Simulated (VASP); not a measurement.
## SrFe2As2: single point with PBE

SrFe2As2:

```xyz
5
Lattice="-1.9622 1.9622 6.1822 1.9622 -1.9622 6.1822 1.9622 1.9622 -6.1822" Properties=species:S:1:pos:R:3 pbc="T T T"
Sr    0.0000    0.0000    0.0000
As    0.0000    0.0000    7.9132
As    0.0000    0.0000    4.4512
Fe    0.0000    1.9621    3.0911
Fe    1.9622    0.0000    3.0911
```

* Program: VASP 6.6.1
* Task: single point
* Functional: PBE
* Potentials or basis: VASP PAW PBE potentials, release 64 (Sr_sv, As, Fe)
* Cutoff: 520 eV
* k mesh: 10 × 10 × 10
* Occupations: gaussian, width 0.013 eV
* Spin: collinear spin, ferromagnetic start
* Starting moments: [0.0, 0.0, 0.0, 3.0, 3.0] μB
* Further INCAR settings: ALGO = Fast; EDIFF = 1e-06

```json
{
 "Pressure": "-4.4 GPa",
 "Largest force": "0.910 eV/Å",
 "Band gap on the k mesh": "none (metal or under the smearing width)",
 "Net moment": "1.36 μB per cell",
 "Site moments": "Sr +0.01; As -0.04; Fe +0.72 μB",
 "Valence electrons inside the program's atomic spheres": "Sr 8.01; As 2.84; Fe 7.23"
}
```

Forces in eV/Å, atoms in the order of the input:
```
Sr   0.000  0.000  0.000
As   0.000  0.000  0.910
As   0.000  0.000 -0.910
Fe   0.000  0.000  0.000
Fe   0.000  0.000  0.000
```

Levels at points of the mesh, in eV from the Fermi level:
Spin up:
```csv
k point,band 14,band 15,band 16,band 17,band 18,band 19,band 20,band 21,band 22,band 23
"(0.00, 0.00, 0.00)",-1.16,-0.96,-0.48,-0.38,-0.38,0.33,0.76,2.03,2.03,2.46
"(0.50, 0.00, 0.00)",-1.45,-1.41,-1.30,-1.07,-1.06,0.48,0.73,0.75,1.80,2.70
"(0.50, 0.50, 0.00)",-1.83,-1.79,-1.28,-1.02,-0.91,-0.78,-0.78,0.57,0.57,3.21
"(0.50, 0.50, 0.50)",-1.23,-0.85,-0.47,-0.25,-0.25,-0.05,0.33,1.36,2.03,2.03
```
Spin down:
```
           k point  band 14  band 15  band 16  band 17  band 18  band 19  band 20  band 21  band 22  band 23
(0.00, 0.00, 0.00)    -0.81    -0.56     0.33     0.33     0.33     0.81     0.86     2.43     2.43     2.47
(0.50, 0.00, 0.00)    -0.92    -0.70    -0.64    -0.59    -0.46     0.74     1.11     1.25     2.17     2.94
(0.50, 0.50, 0.00)    -1.47    -1.43    -1.04    -0.35    -0.25     0.10     0.10     0.99     1.00     3.49
(0.50, 0.50, 0.50)    -0.89    -0.67     0.26     0.34     0.46     0.46     0.81     1.56     2.45     2.45
```

Wall time 31 min on 1 thread of Intel(R) Xeon(R) 6975P-C (Granite Rapids) (shared host), peak memory 0.75 GiB.

Caveat: only a ferromagnetic start was run, and an antiferromagnetic order may lie lower in energy.
